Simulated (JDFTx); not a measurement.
**ScAs under changes of volume**

One of the cells (20.391 Å³/atom); the others are scaled copies at fixed shape and fractional positions:

```
CELL_PARAMETERS angstrom
0.00000 2.73200 2.73200
2.73200 0.00000 2.73200
2.73200 2.73200 0.00000
ATOMIC_POSITIONS crystal
As 0.50000 0.50000 0.50000
Sc 0.00000 0.00000 0.00000
```

* Program: JDFTx 1.7.0 (patched build)
* Functional: PBE
* Potentials or basis: PseudoDojo-SR-PBE-0.5-standard
* Cutoff: 1143 eV
* Density cutoff: 4572 eV
* k mesh: 8 × 8 × 8
* Occupations: fermi-dirac, width 0.05 eV
* Spin: no spin polarisation

```csv
volume (Å³/atom),energy over the lowest point (meV/atom),pressure (GPa)
19.168,30.96,7.3
19.576,15.39,5.0
19.983,5.37,2.9
20.391,0.40,1.0
20.799,0.00,-0.7
21.207,3.79,-2.3
21.615,?,?
```

Task: What does the run at 21.615 Å³/atom give?

Result: Energy over the lowest point 11.33 meV/atom; pressure -3.6 GPa.

Worked out: A Birch-Murnaghan fit of order 3 (a polynomial in V^(-2/3)) to the other rows has its minimum at 20.63 Å³/atom with B0 = V·E''(V) = 86 GPa and B' = 3.8. It gives 11.38 meV/atom at 21.615 Å³/atom, against the run's 11.33, and -dE/dV = -3.7 GPa, against -3.6.

Energies are extrapolated to zero smearing.

Cost: 7 timed runs behind this (PBE equation of state; inputs of 2 atoms) took 1.8 to 2.2 min of wall time each (median 2 min), on one thread of Arm Neoverse V1. Launch command: `jdftx -c 1 -i ScAs.in -o ScAs.out`. The hosts were shared with other jobs.
